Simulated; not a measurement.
Runs of the program on SrAsPt. Symmetry: P6_3/mmc, No. 194, hexagonal system. Conventional cell: a = 4.258 Å, b = 4.258 Å, c = 9.063 Å, α = 90.00°, β = 90.00°, γ = 120.00°. Pt (site symmetry -6m2) has 3 As at 2.46 Å as nearest neighbours. Sr (site symmetry -3m) is surrounded by 6 Pt at 3.34 Å and 6 As at 3.34 Å. As (site symmetry -6m2) has 3 Pt at 2.46 Å as nearest neighbours. The cell is a database's computed one.

| task | level | cell | cutoff (eV) | gap on the mesh (eV) | pressure (GPa) | relaxed volume (Å³/atom) |
| --- | --- | --- | --- | --- | --- | --- |
| relaxation of cell and atoms | PBEsol | relaxed | 420 | none | 0.0 | (a) |
| relaxation of cell and atoms | r2SCAN+D3(BJ)+ATM | relaxed | 500 | none | 0.0 | 23.38 |
| single point | PBEsol | as given | 420 | none | -1.9 | - |
| relaxation of cell and atoms | r2SCAN+rVV10 | relaxed | 500 | none | 0.0 | 23.35 |
| relaxation of cell and atoms | r2SCAN | relaxed | 500 | none | 0.0 | (b) |
| relaxation of cell and atoms | r2SCAN+D4 | relaxed | 500 | none | 0.0 | 23.44 |
| relaxation of cell and atoms | r2SCAN+D3(BJ) | relaxed | 500 | none | 0.0 | 23.24 |

Alike in all rows: potentials or basis built-in PAW; no spin polarisation; k mesh 7 × 7 × 3; smearing fermi-dirac 0.05 eV.

**Question.** Estimate the missing entries.

**Answer.** (a) 23.13; (b) 23.69.

Caveats: the PAW data sets come from PBE, with cores solved anew for the run's functional, which leaves a small shift of forces and pressure; the plane-wave basis is chosen anew once the cell has moved, so the energies of steps on either side of that aren't comparable (some runs); pairwise dispersion overbinds metals, which lowers pressure and volume (some runs).

A k mesh can miss the band edges, and the runs leave out spin-orbit coupling on As, Pt, Sr.

A gap of «none» marks a metal or a gap under the smearing width.

Not every run made on this cell is shown here.

Cost: 7 timed runs behind this (inputs of 6 atoms) took 9.6 to 56 s of wall time each (median 40 s), on 1 to 2 threads of Arm Neoverse V1 or Intel Xeon at 2.3 GHz. Among them: PBEsol single point, 9.6 s on one thread; PBEsol cell relaxation, 18 s on one thread; r2SCAN cell relaxation, 35 s on 2 threads; r2SCAN+D4 cell relaxation, 44 s on 2 threads; r2SCAN+D3(BJ) cell relaxation, 46 s on 2 threads. The times give a sense of scale, and aren't a controlled comparison. The hosts were shared with other jobs. The program was a development build.
